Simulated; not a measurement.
## NbGeSb: energy from the work of forces and stress

```yaml
crystal:
  lattice:
    - [3.73531, 0.00000, 0.00000]
    - [0.00000, 3.73531, 0.00000]
    - [0.00000, 0.00000, 8.25800]
  atoms:
    - { symbol: Nb, position: [0.00000, 0.50000, 0.75486] }
    - { symbol: Nb, position: [0.50000, 0.00000, 0.24514] }
    - { symbol: Ge, position: [0.00000, 0.00000, 0.00000] }
    - { symbol: Ge, position: [0.50000, 0.50000, 0.00000] }
    - { symbol: Sb, position: [0.00000, 0.50000, 0.38642] }
    - { symbol: Sb, position: [0.50000, 0.00000, 0.61358] }
```

Method: DFT PBE, scalar-relativistic, plane waves, PAW.

Settings: cutoff 420 eV, Γ-centred mesh 10×10×6 on the computed 6-atom cell, Gaussian smearing of 0.10 eV; no spin polarisation.

At the start the stress (GPa, compression positive, xx yy zz yz xz xy) is 1.24 1.24 1.24 0.00 0.00 0.00 and the forces (eV/Å) are Nb1 (0.00, 0.00, -0.06); Nb2 (0.00, 0.00, 0.06); Ge3 (0.00, 0.00, 0.00); Ge4 (0.00, 0.00, 0.00); Sb5 (0.00, 0.00, 0.00); Sb6 (0.00, 0.00, 0.00). Each variant moves atoms by u and then strains the cell by ε, so an atom ends at (r + u)(1 + ε); shears are tensor components, each standing twice in ε. The starting volume is 115.22 Å³.

Variant 1: strain (xx yy zz yz xz xy, %) 4.33 4.33 1.33 0.00 0.00 0.00, moves (Å) Nb1 (0.000, 0.000, 0.008); Nb2 (0.000, 0.000, -0.008); Sb5 (0.000, 0.000, 0.051); Sb6 (0.000, 0.000, -0.051). There the stress is -9.61 -9.61 -6.40 0.00 0.00 0.00 GPa and the forces (eV/Å) are Nb1 (0.00, 0.00, -0.25); Nb2 (0.00, 0.00, 0.25); Ge3 (0.00, 0.00, 0.00); Ge4 (0.00, 0.00, 0.00); Sb5 (0.00, 0.00, -0.54); Sb6 (0.00, 0.00, 0.54).

Variant 2: strain (xx yy zz yz xz xy, %) 1.60 1.60 3.10 0.00 0.00 0.00, moves (Å) Nb1 (0.000, 0.000, -0.043); Nb2 (0.000, 0.000, 0.043); Sb5 (0.000, 0.000, 0.029); Sb6 (0.000, 0.000, -0.029). There the stress is -4.61 -4.61 -8.11 0.00 0.00 0.00 GPa and the forces (eV/Å) are Nb1 (0.00, 0.00, 0.58); Nb2 (0.00, 0.00, -0.58); Ge3 (0.00, 0.00, 0.00); Ge4 (0.00, 0.00, 0.00); Sb5 (0.00, 0.00, -0.22); Sb6 (0.00, 0.00, 0.22).

Variant 3: strain (xx yy zz yz xz xy, %) 3.14 3.14 4.64 0.00 0.00 0.00, moves (Å) Nb1 (0.000, 0.000, 0.014); Nb2 (0.000, 0.000, -0.014); Sb5 (0.000, 0.000, -0.173); Sb6 (0.000, 0.000, 0.173). There the stress is -7.58 -7.58 -8.74 0.00 0.00 0.00 GPa and the forces (eV/Å) are Nb1 (0.00, 0.00, 0.60); Nb2 (0.00, 0.00, -0.60); Ge3 (0.00, 0.00, 0.00); Ge4 (0.00, 0.00, 0.00); Sb5 (0.00, 0.00, 0.87); Sb6 (0.00, 0.00, -0.87).

Variant 4: strain (xx yy zz yz xz xy, %) -3.05 -3.05 -1.55 0.00 0.00 0.00, moves (Å) Nb1 (0.000, 0.000, -0.249); Nb2 (0.000, 0.000, 0.249); Sb5 (0.000, 0.000, 0.074); Sb6 (0.000, 0.000, -0.074). There the stress is 18.16 18.16 17.22 0.00 0.00 0.00 GPa and the forces (eV/Å) are Nb1 (0.00, 0.00, 5.11); Nb2 (0.00, 0.00, -5.11); Ge3 (0.00, 0.00, 0.00); Ge4 (0.00, 0.00, 0.00); Sb5 (0.00, 0.00, -1.01); Sb6 (0.00, 0.00, 1.01).

Question: Estimate each change of free energy from forces and stresses by the trapezoid rule along the path (r + tu)(1 + tε), t from 0 to 1, and compare with the computed change.

Answer: The derivative of the energy along the path is −F·u(1 + tε) for the atoms and −V σ(1 + tε)⁻¹ : ε for the cell, with F, σ and V taken at t (σ positive in compression; 1 eV/Å³ = 160.2 GPa). Averaging t = 0 and t = 1 gives, in meV per atom:
| variant | work on atoms | work on cell | sum | computed |
| --- | --- | --- | --- | --- |
| 1 | 5.1 | 50.8 | 55.9 | 61.4 |
| 2 | 5.0 | 20.1 | 25.1 | 27.2 |
| 3 | 24.8 | 48.5 | 73.2 | 84.6 |
| 4 | 218.7 | 84.1 | 302.8 | 273.3 |

The rule is exact for a quadratic energy surface and overshoots a term ct³ by c/2, so the difference between the last two columns measures the net anharmonic part along the path (terms of opposite sign can cancel, and the finite basis adds a little): 8 to 13 % here.

Cost: 5 timed runs behind this (PBE single point; inputs of 6 atoms) took 36 to 49 s of wall time each (median 42 s), on one thread (processor not recorded). Launch command: `dft run input.yaml --threads 1 --pin off --max-ram 1331MiB --backend cpu --events-out ev --progress --plain --runs-dir out`. The program was a development build.
